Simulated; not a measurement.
# NiI2 (R-3m): a series of runs

The runs below take NiI2 through single point, with PBE.

Program: an electronic-structure code. These are calculated values, not measurements. Logs are shortened: lines on timing, memory, paths and dates and some standing lists are left out, and cuts for length are marked.

## 1. Starting point

It takes space group R-3m (No. 166, trigonal). Conventional cell: a = 3.892 Å, b = 3.892 Å, c = 19.634 Å, α = 90.00°, β = 90.00°, γ = 120.00°. Around I (site symmetry 3m) lie 3 Ni at 2.78 Å. Around Ni (site symmetry -3m) lie 6 I at 2.78 Å.

## 2. Single point, PBE, collinear spin, ferromagnetic start

The input, input.yaml:

```yaml
crystal:
  lattice:
    - [1.946, 1.1235236238, 6.5446666667]
    - [-1.946, 1.1235236238, 6.5446666667]
    - [0.0, -2.2470472477, 6.5446666667]
  atoms:
    - { symbol: I, position: [0.75, 0.75, 0.75] }
    - { symbol: I, position: [0.25, 0.25, 0.25] }
    - { symbol: Ni, position: [0.0, 0.0, 0.0], spin: 0.2 }
hamiltonian:
  xc: pbe
  pseudopotentials: { kind: paw }
magnetization:
  spin_polarized: true
  initial_magnetization: 0.2
  spin_locking: { lock_magnetization: hard }
kpoints:
  mp_grid: { grid: [7, 7, 7] }
scf:
  occupations: { method: fermi_dirac, width: 0.05 }
  lower_state_search: "off"
output:
  forces: true
  stress: true
  eigenvalues: true
```

Potentials or basis: built-in PAW.

Launch:

```bash
$ dft run input.yaml --threads 2 --pin off --max-ram 5632MiB --backend cpu --events-out ev --progress --plain --runs-dir out
```

What it wrote:

```text
Warning: output.stress: scf.convergence.dr2_threshold = 1e-7 eV (the SCF's general default) is looser than the 3e-10 eV advised for a printed stress (1e-10 eV for each atom of the cell: 3). What an SCF threshold leaves in a stress goes as its square root, and in the free energy as the threshold itself, and one threshold admits the most on a small cell: of the crystals measured, under no hybrid functional and no lock of the moments, on runs that ended without the residual-converged pass, on stresses that held no estimate of that error, the worst erred by over 100 MPa in a component at 1e-7 eV an atom and by under 5 at 1e-10. Set scf.convergence.dr2_threshold to 3e-10 eV or tighter. The threshold is an SCF's pass mark: one that does not reach it within its budget of iterations ends unconverged, or closes short of it on a stop that the run arms, and scf.convergence.dr2_threshold's page says what that costs each kind of run
Warning: RAYON_NUM_THREADS=2 ignored (pool sized by the plan → 2); use --threads N
basis.fft_grid_basis auto: the FFT boxes are laid along the combinations [[1, 0, -1], [0, 1, -1], [0, 0, 1]] of the cell's own vectors, 3.892, 3.892 and 6.920 Å long. The dense box has 27×27×48 points. Along the cell's own vectors, as sized, it would have 48×48×48, 3.16 times as many. Of the 12 symmetry operations that the crystal satisfies within crystal.symmetry.tolerance (time reversal apart; of a slab, those that keep its plane) the dense box along the cell's own vectors carries 12, and the one as laid loses 8 of those. basis.fft_grid_basis: typed keeps the cell's own vectors: state it where this run's energies or levels are differenced outside the engine with another run's, or held beside a run that keeps those vectors.
Engine: dft, aarch64-unknown-linux-gnu
Pseudopotentials: kind: paw
Pseudopotential: I, paw, valence charge 17, recommended cutoff 420 eV (normal), I.paw
Pseudopotential: Ni, paw, valence charge 18, recommended cutoff 420 eV (normal), Ni.paw
Functional definition: PBE
  parameter kappa = 0.804
  parameter beta = 0.06672455060314922
  exchange = pbe_x(kappa = kappa, mu = beta*pi^2/3)
  correlation = pbe_c(beta = beta)
Crystal: 3 atoms, lattice volume = 85.855 Å³
Basis set: ecut = 420 eV, 1713 PW (Γ), FFT grids on a1−a3, a2−a3, a3, exchange–correlation on 54×54×96 points (8 copies of the dense FFT grid, shifted against one another)
Bands: 32, of which v1, the nominal top of the filled ones, is band 26 counted from 1 (25 counted from 0)
Symmetry: 12 space group operations
Space group: R-3m (ITA 166), of the structure as read, at distance tolerance 4.4e-5 Å
Magnetic group: BNS 166.97 (UNI 1327), of the structure as read, at distance tolerance 4.4e-5 Å
k-points: 44 of 343
Non-local potential: I, projectors of the file, l = 0: 2, l = 1: 2, l = 2: 2, l = 3: 2
Non-local potential: Ni, projectors of the file, l = 0: 3, l = 1: 2, l = 2: 3, l = 3: 1
PAW form: soft (Blöchl's): semilocal exchange-correlation on the pseudo side does not see the compensation charge
PAW one-centre angular grid: I, 590 points (default); XC on 64 Gauss nodes
PAW one-centre angular grid: Ni, 590 points (default); XC on 64 Gauss nodes
Initial density: superposition of atomic densities (chi_scale 0.1, normalization cell, long waves kept (reshape's long-wave potential 0.11 eV rms))
Starting moments: Σ|m| = 0.2 μB on 1 of 3 sites
Initial wavefunctions: pseudopotential atomic-orbital guess
Functional: x = pbe(κ = 0.804, μ = 0.2195149727645171), c = pbe(β = 0.06672455060314922)
SCF iter   1: F=—  HF=-20873.551962 eV  |F-HF|=—  |Δ(HF+E_count)|=         —  Δρ=1.22e-1 (↑1.04e-1 ↓1.22e-1)  dr2=4.88e1  dr2_m=6.13e-2  M=0.200 μB ∫|m|=0.200 μB  β_m=0.30  ethr=3.10e-3  ⟨swp⟩=7.4  Hψ=12236  notcnv=0
preconditioner: auto → Kerker (q_TF=auto, 2.510 Å⁻¹)  [metal: Δε(μ)=0.004 eV  Ē_g=10.590 eV  σ=0.050 eV  W_gap=0.02  n_scr=28 (ndim 8)  ℏωp=19.6 eV  f_vac=0.045  D(μ)=3.91/eV (n_scr^D=28)]
spin=Collinear: Kerker preconditioning applied to the charge; magnetization (m = ρ↑ − ρ↓) channel mixes plain (no charge-response kernel on spin).
SCF iter   2: F=—  HF=-20866.996002 eV  |F-HF|=—  |Δ(HF+E_count)|=    6.56e0  Δρ=2.50e-2 (↑2.44e-2 ↓2.50e-2)  dr2=4.14e0  dr2_m=2.09e-3  M=0.200 μB ∫|m|=0.201 μB  β_m=0.30  ethr=3.10e-3  ⟨swp⟩=3.5  Hψ=7371  notcnv=0  defer=88
SCF iter   3: F=—  HF=-20866.200355 eV  |F-HF|=—  |Δ(HF+E_count)|=   7.96e-1  Δρ=1.81e-2 (↑1.64e-2 ↓1.81e-2)  dr2=3.74e0  dr2_m=1.31e-3  M=0.200 μB ∫|m|=0.202 μB  β_m=0.45  ethr=3.10e-3  ⟨swp⟩=2.1  Hψ=4645  notcnv=0  defer=88
SCF iter   4: F=—  HF=-20865.693555 eV  |F-HF|=—  |Δ(HF+E_count)|=   5.07e-1  Δρ=3.45e-2 (↑2.92e-2 ↓3.45e-2)  dr2=2.59e0  dr2_m=5.65e-3  M=0.200 μB ∫|m|=0.209 μB  β_m=0.61  ethr=3.10e-3  ⟨swp⟩=3.3  Hψ=4710  notcnv=0  defer=88
SCF iter   5: F=—  HF=-20865.712213 eV  |F-HF|=—  |Δ(HF+E_count)|=   1.87e-2  Δρ=2.13e-2 (↑2.13e-2 ↓2.07e-2)  dr2=2.19e0  dr2_m=1.72e-4  M=0.200 μB ∫|m|=0.203 μB  β_m=0.57  ethr=3.10e-3  ⟨swp⟩=3.0  Hψ=4645  notcnv=0  defer=88
SCF iter   6: F=—  HF=-20865.770356 eV  |F-HF|=—  |Δ(HF+E_count)|=   5.81e-2  Δρ=2.75e-2 (↑2.66e-2 ↓2.75e-2)  dr2=3.03e0  dr2_m=2.56e-4  M=0.200 μB ∫|m|=0.203 μB  β_m=0.78  ethr=3.10e-3  ⟨swp⟩=1.0  Hψ=3521  notcnv=0  defer=88
SCF iter   7: F=—  HF=-20865.505443 eV  |F-HF|=—  |Δ(HF+E_count)|=   2.65e-1  Δρ=7.20e-3 (↑7.20e-3 ↓6.33e-3)  dr2=2.13e-1  dr2_m=1.71e-4  M=0.200 μB ∫|m|=0.208 μB  β_m=0.65  ethr=3.10e-3  ⟨swp⟩=2.4  Hψ=3154  notcnv=0  defer=88
SCF iter   8: F=—  HF=-20865.489809 eV  |F-HF|=—  |Δ(HF+E_count)|=   1.56e-2  Δρ=4.84e-4 (↑4.84e-4 ↓3.51e-4)  dr2=7.17e-4  dr2_m=5.18e-5  M=0.200 μB ∫|m|=0.211 μB  β_m=0.82  ethr=4.10e-4  ⟨swp⟩=2.4  Hψ=3917  notcnv=0  defer=88
SCF iter   9: F=—  HF=-20865.490241 eV  |F-HF|=—  |Δ(HF+E_count)|=   4.32e-4  Δρ=4.09e-4 (↑4.09e-4 ↓2.59e-4)  dr2=4.91e-4  dr2_m=6.74e-6  M=0.200 μB ∫|m|=0.212 μB  β_m=0.89  ethr=1.38e-6  ⟨swp⟩=2.1  Hψ=3891  notcnv=0  defer=88
SCF iter  10: F=—  HF=-20865.490332 eV  |F-HF|=—  |Δ(HF+E_count)|=   9.11e-5  Δρ=6.64e-5 (↑6.64e-5 ↓6.20e-5)  dr2=1.62e-5  dr2_m=1.77e-7  M=0.200 μB ∫|m|=0.213 μB  β_m=0.92  ethr=9.44e-7  ⟨swp⟩=2.0  Hψ=3395  notcnv=0  defer=88
SCF iter  11: F=—  HF=-20865.490354 eV  |F-HF|=—  |Δ(HF+E_count)|=   2.15e-5  Δρ=3.88e-5 (↑3.88e-5 ↓3.32e-5)  dr2=4.19e-6  dr2_m=2.86e-8  M=0.200 μB ∫|m|=0.213 μB  β_m=0.95  ethr=3.11e-8  ⟨swp⟩=2.0  Hψ=4746  notcnv=0  defer=88
SCF iter  12: F=—  HF=-20865.490358 eV  |F-HF|=—  |Δ(HF+E_count)|=   4.52e-6  Δρ=5.17e-5 (↑4.59e-5 ↓5.17e-5)  dr2=6.14e-6  dr2_m=7.44e-9  M=0.200 μB ∫|m|=0.213 μB  β_m=0.78  ethr=8.07e-9  ⟨swp⟩=2.0  Hψ=4847  notcnv=0  defer=88
SCF iter  13: F=—  HF=-20865.490358 eV  |F-HF|=—  |Δ(HF+E_count)|=   2.20e-7  Δρ=5.90e-6 (↑4.68e-6 ↓5.90e-6)  dr2=1.40e-7  dr2_m=1.42e-9  M=0.200 μB ∫|m|=0.213 μB  β_m=0.80  ethr=8.07e-9  ⟨swp⟩=2.1  Hψ=3323  notcnv=0  defer=88
iter 14 did not close the SCF: its close was put off for a magnetic moment that had not settled (scf_convergence_deferred on its scf_iter line)
SCF iter  14: F=-20865.490358 eV  HF=-20865.490358 eV  |F-HF|=2.72e-8  |Δ(HF+E_count)|=   1.53e-7  Δρ=4.00e-6 (↑2.57e-6 ↓4.00e-6)  dr2=4.35e-8  dr2_m=8.53e-10  M=0.200 μB ∫|m|=0.213 μB  β_m=0.90  ethr=1.92e-10  ⟨swp⟩=12.5  Hψ=13009  notcnv=0
SCF iter  15: F=-20865.490358 eV  HF=-20865.490358 eV  |F-HF|=1.92e-9  |Δ(HF+E_count)|=   4.23e-8  Δρ=8.10e-7 (↑7.78e-7 ↓8.10e-7)  dr2=3.26e-9  dr2_m=6.61e-11  M=0.200 μB ∫|m|=0.213 μB  ethr=8.36e-11  ⟨swp⟩=2.1  Hψ=8472  notcnv=0
SCF 1 converged in 15 iterations: F = -20865.490358 eV  dr2 = 3.26e-9
SCF converged after 15 iterations
Stability checked in part: among states of this total moment the steps that led to this state did not find it unstable. No probe was made; neither looks for a lower state of another moment (fixed_total_moment; see scf.lower_state_search)
Magnetization: 0.2000 μB (26.1000 up, 25.9000 down)
Absolute magnetization: 0.2125 μB (∫|ρ↑−ρ↓|, with the PAW one-centre terms)
Spin contamination: 0.0028 ħ² per cell (⟨S²⟩ above its minimum at these occupations)
Per-site moments (μB) at R_I (Å): [(0.009746740384625738, 1.1465914209511607), (0.00974674038462602, 1.1465914209511603), (0.1699436892589897, 1.1465914209511603)]
Free energy (F): -20865.490358 eV
Harris-Foulkes:  -20865.490358 eV  (|F-HF|=1.92e-9)
Internal energy: -20865.445947 eV  (E = F + TS)
E sigma→0 (E₀):  -20865.468153 eV
Entropy (-TS):   -0.044411 eV (-14.804 meV/atom)
Fermi energy:    8.637103 (↑ 8.584113, ↓ 8.690092) eV
--- Per-component energies (eV) ---
  E_band       = -1138.584358
  E_kinetic    = 657.693435
  E_local      = -9025.864112  (includes V_loc(G=0)·N_el)
  E_nonlocal   = 463.721873
  E_hartree    = 4249.778415
  E_xc         = -337.685332
  E_vxc        = -362.211313  (∫ρ·V_xc dr)
  E_paw        = -11269.416651  (= ΣΔE_a)
  E_vpaw       = -1371.482015  (= ΣTr[D̂ρ^β])
  E_aug_tail   = 0.000492  (compensation charges beyond the density's cutoff)
  E_ewald      = -5603.674067
  E_smearing   = -0.044411  (= −TS)
  E_closure    = 0.000000  (closes the sum)
  Σ components = -20865.490358   (vs F -20865.490358, Δ=0.00e0)
--- Forces (eV/Å), atoms counted from 1 ---
  atom   1  I      0.00000000     0.00000000    -0.84739364
  atom   2  I      0.00000000    -0.00000000     0.84739364
  atom   3  Ni    -0.00000000    -0.00000000    -0.00000000
  max |Σ_I F_I| component: 2.10e-30 eV/Å
--- Stress (GPa, compression-positive) ---
       -1.608539       0.000000       0.000000
        0.000000      -1.608539       0.000000
        0.000000       0.000000      -4.111679
  P = ⅓ Tr σ = -2.4429 GPa (-24.429 kbar)
--- Band table (eV; the first three rows and the last of 88) ---
  k-point 0 ↑: bands = ["-94.1453", "-54.5948", "-54.5509", "-54.5509", "-36.6875", "-36.6875", "-36.6875", "-36.6875", "-36.6847", "-36.6845", "-36.6845", "-36.6840", "-36.6832", "-36.6832", "-5.2225", "-4.2533", "3.1649", "5.9501", "5.9501", "7.3057", "7.3057", "7.3988", "7.6455", "7.8381", "7.8381", "8.9275", "8.9275", "12.0601", "13.0313", "14.9916", "14.9916", "16.7454"]
  k-point 1 ↑: bands = ["-94.1453", "-54.5948", "-54.5510", "-54.5509", "-36.6875", "-36.6875", "-36.6871", "-36.6870", "-36.6845", "-36.6845", "-36.6844", "-36.6838", "-36.6834", "-36.6833", "-5.0685", "-4.1780", "3.3928", "5.6175", "5.9371", "6.4888", "7.0582", "7.3236", "7.3429", "7.6907", "7.8806", "8.5872", "8.7765", "12.8517", "13.7153", "14.6154", "15.5113", "16.0872"]
  k-point 2 ↑: bands = ["-94.1453", "-54.5947", "-54.5511", "-54.5510", "-36.6875", "-36.6875", "-36.6862", "-36.6861", "-36.6846", "-36.6844", "-36.6839", "-36.6838", "-36.6836", "-36.6834", "-4.6650", "-4.0160", "3.9558", "4.7678", "5.0044", "5.8766", "6.5154", "6.7070", "7.2819", "7.7063", "7.7393", "8.4780", "8.6152", "12.4755", "13.9959", "15.0898", "15.7118", "16.2686"]
  k-point 43 ↓: bands = ["-93.9402", "-54.3854", "-54.3552", "-54.3552", "-36.6853", "-36.6852", "-36.6848", "-36.6848", "-36.6823", "-36.6820", "-36.6820", "-36.6816", "-36.6815", "-36.6813", "-4.7832", "-4.5251", "4.4822", "5.1989", "6.1383", "6.2807", "6.5325", "7.0244", "7.4371", "7.7914", "7.9395", "8.6513", "9.1267", "13.4292", "14.2802", "15.2407", "15.6436", "15.7227"]
```

Wall time 9.4 s (2 threads of Arm Neoverse V2, shared host); peak memory 0.47 GiB.

What came out:

| Item | Value |
| --- | --- |
| Free energy | -20865.4904 eV |
| Pressure | -2.4 GPa |
| Largest force | 0.847 eV/Å |
| Net moment | 0.20 μB per cell |
| Absolute moment | 0.21 μB per cell |
| Site moments | I +0.01; Ni +0.17 μB |

Forces in eV/Å, atoms in the order of the input:
```
I    0.000  0.000 -0.847
I    0.000  0.000  0.847
Ni   0.000  0.000  0.000
```

Stress tensor (GPa, compression positive):
```
-1.61  0.00  0.00
 0.00 -1.61  0.00
 0.00  0.00 -4.11
```

Caveat: the total moment is fixed, so each spin has its own Fermi level; the thresholds are loose for stress.

## 3. Single point, PBE, collinear spin, ferromagnetic start

input.yaml, as its differences from that of step 2:

```diff
@@ -8,3 +8,3 @@
     - { symbol: I, position: [0.25, 0.25, 0.25] }
-    - { symbol: Ni, position: [0.0, 0.0, 0.0], spin: 0.2 }
+    - { symbol: Ni, position: [0.0, 0.0, 0.0], spin: 0.5 }
 hamiltonian:
@@ -14,3 +14,3 @@
   spin_polarized: true
-  initial_magnetization: 0.2
+  initial_magnetization: 0.5
   spin_locking: { lock_magnetization: hard }
```

Potentials or basis: built-in PAW.

Launch:

```bash
$ dft run input.yaml --threads 2 --pin off --max-ram 5632MiB --backend cpu --events-out ev --progress --plain --runs-dir out
```

Wall time 8.9 s (2 threads of Arm Neoverse V2, shared host); peak memory 0.47 GiB.

Results (log left out):

- Free energy: -20865.5175 eV
- Pressure: -2.3 GPa
- Largest force: 0.832 eV/Å
- Net moment: 0.50 μB per cell
- Absolute moment: 0.53 μB per cell
- Site moments: I +0.03; Ni +0.42 μB

Forces on the atoms (eV/Å):
```
I    0.000  0.000 -0.832
I    0.000  0.000  0.832
Ni   0.000  0.000  0.000
```

Stress tensor (GPa, compression positive):
```
-1.47  0.00  0.00
 0.00 -1.47  0.00
 0.00  0.00 -3.93
```

Caveat: the total moment is fixed, so each spin has its own Fermi level; the thresholds are loose for stress.

[end of part 1 of 2]
